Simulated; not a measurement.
# CaF2 with an F vacancy: a run for the field gradients

```yaml
crystal:
  lattice:
    - [-5.92909833, 3.56361707, 6.99178186]
    - [5.92909833, -3.56361707, 6.99178186]
    - [5.92909833, 3.56361707, -6.99178186]
  atoms:
    - { symbol: Ca, position: [0.569070385, 0.568605225, 0.24953484] }
    - { symbol: Ca, position: [0.069070385, 0.068605225, 0.24953484] }
    - { symbol: Ca, position: [0.069070385, 0.568605225, 0.74953484] }
    - { symbol: Ca, position: [0.569070385, 0.068605225, 0.74953484] }
    - { symbol: Ca, position: [0.430929615, 0.431394775, 0.75046516] }
    - { symbol: Ca, position: [0.930929615, 0.931394775, 0.75046516] }
    - { symbol: Ca, position: [0.930929615, 0.431394775, 0.25046516] }
    - { symbol: Ca, position: [0.430929615, 0.931394775, 0.25046516] }
    - { symbol: Ca, position: [0.430929615, 0.680464455, 0.49953484] }
    - { symbol: Ca, position: [0.930929615, 0.180464455, 0.49953484] }
    - { symbol: Ca, position: [0.930929615, 0.680464455, 0.99953484] }
    - { symbol: Ca, position: [0.430929615, 0.180464455, 0.99953484] }
    - { symbol: Ca, position: [0.569070385, 0.319535545, 0.50046516] }
    - { symbol: Ca, position: [0.069070385, 0.819535545, 0.50046516] }
    - { symbol: Ca, position: [0.069070385, 0.319535545, 0.00046516] }
    - { symbol: Ca, position: [0.569070385, 0.819535545, 0.00046516] }
    - { symbol: F, position: [0.207868595, 0.32216071, 0.364292115] }
    - { symbol: F, position: [0.707868595, 0.82216071, 0.364292115] }
    - { symbol: F, position: [0.707868595, 0.32216071, 0.864292115] }
    - { symbol: F, position: [0.207868595, 0.82216071, 0.864292115] }
    - { symbol: F, position: [0.792131405, 0.67783929, 0.635707885] }
    - { symbol: F, position: [0.292131405, 0.17783929, 0.635707885] }
    - { symbol: F, position: [0.292131405, 0.67783929, 0.135707885] }
    - { symbol: F, position: [0.792131405, 0.17783929, 0.135707885] }
    - { symbol: F, position: [0.292131405, 0.65642352, 0.614292115] }
    - { symbol: F, position: [0.792131405, 0.15642352, 0.614292115] }
    - { symbol: F, position: [0.792131405, 0.65642352, 0.114292115] }
    - { symbol: F, position: [0.292131405, 0.15642352, 0.114292115] }
    - { symbol: F, position: [0.707868595, 0.34357648, 0.385707885] }
    - { symbol: F, position: [0.207868595, 0.84357648, 0.385707885] }
    - { symbol: F, position: [0.207868595, 0.34357648, 0.885707885] }
    - { symbol: F, position: [0.707868595, 0.84357648, 0.885707885] }
    - { symbol: F, position: [0.088240475, 0.034985105, 0.69674463] }
    - { symbol: F, position: [0.088240475, 0.534985105, 0.19674463] }
    - { symbol: F, position: [0.588240475, 0.034985105, 0.19674463] }
    - { symbol: F, position: [0.411759525, 0.465014895, 0.30325537] }
    - { symbol: F, position: [0.911759525, 0.965014895, 0.30325537] }
    - { symbol: F, position: [0.911759525, 0.465014895, 0.80325537] }
    - { symbol: F, position: [0.411759525, 0.965014895, 0.80325537] }
    - { symbol: F, position: [0.411759525, 0.108504155, 0.44674463] }
    - { symbol: F, position: [0.911759525, 0.608504155, 0.44674463] }
    - { symbol: F, position: [0.911759525, 0.108504155, 0.94674463] }
    - { symbol: F, position: [0.411759525, 0.608504155, 0.94674463] }
    - { symbol: F, position: [0.588240475, 0.891495845, 0.55325537] }
    - { symbol: F, position: [0.088240475, 0.391495845, 0.55325537] }
    - { symbol: F, position: [0.088240475, 0.891495845, 0.05325537] }
    - { symbol: F, position: [0.588240475, 0.391495845, 0.05325537] }
total_charge: 1
kpoints:
  mp_grid: { grid: [3, 3, 3], kspacing: 0.3 }
scf:
  occupations: { method: fermi_dirac, width: 0.01 }
  max_iter: 60
hamiltonian:
  xc: pbe
  pseudopotentials: { kind: paw }
output:
  forces: true
  stress: true
  populations: true
  efg: { quadrupole_moments_barn: { Ca: -0.0408 }, contact_densities: true }
```

```sh
dft run input.yaml --threads 4 --pin off --max-ram 8192MiB --backend cpu --events-out ev --progress --plain --runs-dir out
```

Problem. Does this calculation finish, and if not, why?

Solution. The input was rejected before any iteration. The input holds both a mesh and a spacing. The program says:

```
Error: invalid value for `kpoints.mp_grid.kspacing`: mutually exclusive with `grid` — set one or the other
```

Against a sound input the change was `kpoints.mp_grid.kspacing`: not typed → 0.3; `scf.max_iter`: not typed → 60.

With the sound settings the run converges and gives V_zz (10²¹ V/m²) Ca1 -1.48 (η 0.77), Ca2 -1.98 (η 0.88), Ca5 3.50 (η 0.24), Ca6 -1.82 (η 0.84), Ca7 -1.84 (η 0.55), Ca8 -1.79 (η 0.75), among others; a site carries the number of its first atom in the input. The defect repeats with the cell of 47 atoms, so it feels its images: sites between two images don't show the values beside a lone defect, and zeros or small values of η there can come from the images' arrangement. Ca and F carry a gradient in the pure host already, so the values there aren't the defect's effect alone. A uniform background compensates the cell's charge. The neighbours have not yet relaxed around the defect (largest force 1.7 eV/Å), so a real crystal will differ.
